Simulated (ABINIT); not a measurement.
LaBi:

```
Bi La
1.0
     0.00000    3.28250    3.28250
     3.28250    0.00000    3.28250
     3.28250    3.28250    0.00000
Bi La
1 1
Cartesian
  3.2825 3.2825 3.2825
  0.0000 0.0000 0.0000
```

Base run:

| Property | Result |
| --- | --- |
| Program | ABINIT 10.8.3 (patched build) |
| Functional | BP86 |
| Potentials or basis | JTH PAW PBE v2.0 |
| Cutoff | 680 eV |
| k mesh | 7 × 7 × 7 |
| Occupations | fermi-dirac, width 0.05 eV |
| Spin | no spin polarisation |

Its results: band gap on the k mesh none (metal or under the smearing width); pressure 2.4 GPa.

The run is repeated on the same cell with these changes: functional from BP86 to RPBE. What comes out?

Band gap on the k mesh none (metal or under the smearing width); pressure 3.6 GPa.

Caveats: the PAW data sets were made with another functional, which shifts forces and pressure a little; spin-orbit coupling is left out, which moves the levels of the heavy elements.

Wall time of the runs with 2 atoms in the input: RPBE band structure, 4.3 min; BP86 band structure, 5 min. They ran on one thread of Arm Neoverse V2. The times give a sense of scale, and aren't a controlled comparison. The hosts were shared with other jobs, which can slow a run.
